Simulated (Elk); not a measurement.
# AlN in Elk: the effect of functional

Crystal: AlN.

```
Al N
1.0
     0.00000    2.03452    2.03452
     2.03452    0.00000    2.03452
     2.03452    2.03452    0.00000
Al N
1 1
Direct
  0.50000 0.50000 0.50000
  0.00000 0.00000 0.00000
```

Measurements of this composition are mostly on another form, of space group No. 186.

Alike in all runs:

| Property | Result |
| --- | --- |
| Program | Elk 11.2.3 (patched build) |
| Task | band structure |
| Potentials or basis | APW+lo |
| rgkmax | 8 |
| k mesh | 11 × 11 × 11 |
| Occupations | fermi-dirac, width 0.05 eV |
| Spin | no spin polarisation |

```csv
functional,gap on the mesh (eV)
LDA,?
PBEsol,4.52
TB-mBJ,6.11
```

Task: What does the run with functional LDA give?

Result: gap on the mesh 4.42 eV.

Caveats: the mesh misses the band edges, which the band path finds closer together; some core charge leaks from the spheres; this is a model potential without an energy functional, so only levels have meaning (some runs).

Wall time of the runs with 2 atoms in the input: LDA band structure, 10 s; PBEsol band structure, 12 s; TB-mBJ band structure, 49 s. They ran on 2 threads of Arm Neoverse V2. Launch command: `OMP_NUM_THREADS=2 elk`. This isn't a like-for-like benchmark. The hosts were shared with other jobs.
